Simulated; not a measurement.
# Ni3Sn: do energies and stresses tell the same story?

The calculation used DFT PBE, scalar-relativistic, plane waves, PAW.

Plane waves to 420 eV, a k mesh through Γ of 12×12×12 on the computed 4-atom cell and Gaussian smearing (0.10 eV); no spin polarisation.

Relaxed cell: Fm-3m, a = 5.938 Å, b = 5.938 Å, c = 5.938 Å, α = 90.00°, β = 90.00°, γ = 90.00°, 4 atoms in the primitive cell. Whether it is the stable form of this composition wasn't checked.

Energies at zero smearing and pressures from the stress tensor, at volumes with shape and atoms relaxed:
| V (Å³/atom) | E − E(first) (meV/atom) | P (GPa) |
| --- | --- | --- |
| 11.515 | 0.00 | 28.46 |
| 11.908 | -58.22 | 19.38 |
| 12.300 | -96.05 | 11.76 |
| 12.693 | -116.76 | 5.38 |
| 13.085 | -123.12 | 0.03 |
| 13.478 | -117.45 | -4.46 |
| 13.871 | -101.69 | -8.22 |
| 14.394 | -67.81 | -12.29 |

Problem. Check P = −dE/dV between neighbouring volumes, and get the bulk modulus from the pressures alone.

Solution. With 1 eV/Å³ = 160.2 GPa:
```tsv
middle V (Å³/atom)	−ΔE/ΔV (GPa)	mean P (GPa)
11.711	23.762	23.922
12.104	15.440	15.572
12.497	8.453	8.573
12.889	2.595	2.704
13.282	-2.314	-2.219
13.674	-6.431	-6.344
14.132	-10.372	-10.258
```

The two differ by 0.16 GPa at most. The mean of two end pressures misses the average over a step by about ΔV² P″/12, up to 0.13 GPa here; with that taken off 0.03 GPa remains. The stress is the derivative of the free energy, not of the energy at zero smearing, and with free energies 0.01 GPa remains. Around V = 13.085 Å³/atom, the two neighbours give B = −V ΔP/ΔV = 13.085 × 9.85 / 0.785 = 164.1 GPa, against B0 = 163.1 GPa from the Birch–Murnaghan fit of the energies.

A ferromagnetic start lost its moments in a first run, so spin was left out; other magnetic orders weren't tried.

Wall time of the runs with 4 atoms in the input, where recorded: PBE single point (8 runs), 7.5 s to 2.2 min each on one thread; PBE cell relaxation, 11 s on 2 threads. They ran on AMD EPYC 7R43 (Zen 3) or Intel Xeon Platinum 8488C (Sapphire Rapids), where recorded. Launch command of the longest: `dft run input.yaml --threads 1 --pin off --max-ram 2560MiB --backend cpu --events-out ev --progress --plain --runs-dir out`. This isn't a like-for-like benchmark. Some hosts were shared, and the program was a development build.
